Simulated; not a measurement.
Density of states of CsGeBr3 (Pm-3m, a = 5.608 Å, b = 5.608 Å, c = 5.608 Å, α = 90.00°, β = 90.00°, γ = 90.00°), in states per eV and primitive cell, averaged over bins of 0.4 eV. Level of theory: DFT PBE, scalar-relativistic, plane waves, PAW.

Cutoff 420 eV; k points 6×6×6 on the computed 5-atom cell (Γ-centred); Gaussian smearing, width 0.02 eV; no spin polarisation.

The cell is relaxed at this level. The states (both spins) are summed by tetrahedra on a 9×9×9 mesh at the self-consistent density. Energies are bin centres; the table starts no lower than −8 eV and ends at 6 eV, or lower where the solved bands end.

The gap is 0.75 eV at this level, with the zero inside it.

```tsv
E − E_F (eV)	total	Br 4p	Ge 4p	Cs 6s	Ge 4s
-7.85	0.42	0.06	0.01	0.00	0.32
-7.45	0.09	0.01	0.00	0.00	0.07
-7.05	0.00	0.00	0.00	0.00	0.00
-6.65	0.00	0.00	0.00	0.00	0.00
-6.25	0.00	0.00	0.00	0.00	0.00
-5.85	0.00	0.00	0.00	0.00	0.00
-5.45	0.00	0.00	0.00	0.00	0.00
-5.05	3.10	2.08	0.98	0.00	0.01
-4.65	2.63	1.80	0.75	0.00	0.03
-4.25	2.17	1.53	0.50	0.01	0.06
-3.85	4.07	3.28	0.41	0.18	0.08
-3.45	4.30	3.84	0.21	0.09	0.02
-3.05	7.66	7.36	0.12	0.01	0.03
-2.65	10.64	10.26	0.16	0.02	0.08
-2.25	7.54	7.16	0.11	0.02	0.17
-1.85	1.74	1.24	0.13	0.01	0.33
-1.45	0.92	0.58	0.09	0.00	0.22
-1.05	0.20	0.11	0.03	0.00	0.05
-0.65	0.02	0.01	0.00	0.00	0.01
-0.25	0.00	0.00	0.00	0.00	0.00
0.15	0.00	0.00	0.00	0.00	0.00
0.55	0.27	0.02	0.22	0.00	0.00
0.95	1.60	0.17	1.22	0.00	0.01
1.35	1.72	0.24	1.27	0.01	0.01
1.75	1.49	0.28	1.03	0.00	0.02
2.15	1.19	0.26	0.79	0.00	0.02
2.55	1.09	0.27	0.70	0.00	0.02
2.95	1.39	0.36	0.85	0.04	0.02
3.35	1.65	0.39	0.85	0.20	0.03
3.75	1.83	0.35	0.70	0.31	0.02
4.15	3.85	0.75	1.45	0.46	0.01
4.55	5.54	0.47	0.71	1.26	0.00
4.95	7.67	0.18	0.21	0.59	0.01
5.35	4.95	0.08	0.07	0.22	0.00
5.75	5.84	0.07	0.03	0.21	0.00
```

The columns after the total are the main Löwdin projections on the occupied valence shells of the potentials; 2 others are left out. The rest of the total lies in those, in shells that are empty in the free atom, which aren't projected, and between the atoms.

Spin-orbit coupling is left out, which matters for the bands of heavy elements.

Whether CsGeBr3 exists in this form wasn't checked. Symmetry holds off the tilts and polar distortions that many cubic perovskites undergo.

Cost: 1 run of about 0.69 core-minutes, on Intel Xeon Platinum 8488C (Sapphire Rapids) (shared hosts).